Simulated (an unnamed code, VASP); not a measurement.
# Two plane-wave programs on CdS

```
CELL_PARAMETERS angstrom
0.00000 2.71509 2.71509
2.71509 0.00000 2.71509
2.71509 2.71509 0.00000
ATOMIC_POSITIONS crystal
Cd 0.00000 0.00000 0.00000
S 0.50000 0.50000 0.50000
```

Measurements of this composition are mostly on another form, of space group No. 186.

Alike in both runs: functional r2SCAN; dispersion rVV10; k mesh 8 × 8 × 8; occupations gaussian, width 0.02 eV; no spin polarisation.

The unnamed code relaxed the structure, and its values are those at the end. VASP's run is a single point on that final structure, the one shown.

|  | VASP | unnamed code |
| --- | --- | --- |
| version | VASP 6.6.1 | unnamed code |
| potentials or method | VASP PAW PBE potentials, release 64 (Cd, S) | scalar-relativistic, plane waves, PAW |
| plane-wave cutoff (eV) | 520 | 500 |
| valence electrons in the cell | 18 | 26 |

```csv
,VASP,unnamed code,unnamed code less VASP
gap on the k mesh at the Fermi level (eV),0.72,0.73,+0.010
least direct gap on the mesh (eV),2.42,2.45,+0.034
pressure (GPa),0.5,0.0,-0.56
```

The two sets of potentials don't hold the same shells in valence.

Caveats: the PAW data sets were made with another functional, which shifts forces and pressure a little (VASP). A k mesh can miss the band edges. r2SCAN opens gaps a little over a GGA but as a rule still falls short of measured ones.

Time and hardware:

- unnamed code: 17 s of wall time on 2 threads of an Intel Xeon Platinum 8259CL (Skylake/Cascade Lake), started by `dft run input.yaml --threads 2 --pin off --max-ram 5120MiB --backend cpu --events-out ev --progress --plain --runs-dir out`.

Each time is that of a single run on a shared host, so it is rough. The unnamed code's time covers its whole relaxation, of 5 steps. The unnamed code was a development build.
